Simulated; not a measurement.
## Rb2P3: pressure and gap against volume

A database entry relaxed whole under r2SCAN (Fmmm):

```yaml
crystal:
  lattice:
    - [0.00000, 4.83989, 7.35697]
    - [4.51597, 0.00000, 7.35697]
    - [4.51597, 4.83989, 0.00000]
  atoms:
    - { symbol: Rb, position: [0.72030, 0.27970, 0.72030] }
    - { symbol: Rb, position: [0.27970, 0.72030, 0.27970] }
    - { symbol: Rb, position: [0.25000, 0.25000, 0.25000] }
    - { symbol: Rb, position: [0.75000, 0.75000, 0.75000] }
    - { symbol: P, position: [0.72055, 0.13298, 0.27945] }
    - { symbol: P, position: [0.86702, 0.27945, 0.13298] }
    - { symbol: P, position: [0.27945, 0.86702, 0.72055] }
    - { symbol: P, position: [0.13298, 0.72055, 0.86702] }
    - { symbol: P, position: [0.85266, 0.85266, 0.14734] }
    - { symbol: P, position: [0.14734, 0.14734, 0.85266] }
```

The cell was scaled uniformly, its shape held, and the atoms relaxed at each volume with plane-wave PAW DFT (r2SCAN, 500 eV, 6×6×6 Γ-centred mesh, fermi-dirac occupations of width 0.020 eV; no spin, no spin-orbit coupling). One row is withheld.

```
volume (Å³/atom)  energy over the lowest (meV/atom)  pressure (GPa)  gap over mesh and path (eV)
          30.230                                7.2            1.30                        0.938
          30.874                                3.1            0.81                        0.958
          31.517                                  ?               ?                            ?
          32.160                                0.0            0.00                        0.993
          32.803                                0.7           -0.33                        1.006
          33.446                                2.6           -0.61                        1.018
          34.090                                5.6           -0.86                        1.030
```

**Question.** Fit the pressures of the other rows to the third-order Birch-Murnaghan form.

**Answer.** With f = [(V₀/V)^(2/3) − 1]/2 and P = 3B₀f(1 + 2f)^(5/2)[1 + 3(B₀′ − 4)f/2], least squares gives V₀ = 32.16 Å³ an atom, B₀ = 17.5 GPa and B₀′ = 5.9; the rows miss the fit by less than 0.01 GPa. The slope of the energies differs from these pressures by less than 0.05 GPa.

**Question.** How does the gap move with volume?

**Answer.** A parabola in ln(V/V₀) through the other rows has the slope dE_g/d ln V = +0.8 eV at V₀, so by B₀ the gap moves by -43 meV a GPa at this fixed shape: it narrows under pressure.

**Question.** What does the withheld row hold?

**Answer.** The fit gives 0.38 GPa at 31.517 Å³; the run gave 0.38 GPa and 0.7 meV an atom. Its gap is 0.976 eV, against 0.976 eV from the parabola.

Caveats: the shape of the cell was held, so B₀ is an upper bound where the axes differ in stiffness; 0 K, fixed nuclei; the symmetry was kept, and this need not be the phase that is stable at 0 K; one mesh for all volumes; r2SCAN gaps lie as a rule under measured ones; the slope of the gap can be off by tens of per cent, more where shallow d levels or spin-orbit coupling act on the edges; pressure is positive in compression.

Time and hardware: 8 timed runs behind this (inputs of 10 atoms) took 32 to 87 s of wall time each (median 70 s), on 4 threads of Intel Xeon 6975P-C (Granite Rapids). Launch command: `dft run input.yaml --threads 4 --pin off --max-ram 10240MiB --backend cpu --events-out ev --progress --plain --runs-dir out`. The hosts were shared, and the program was a development build.
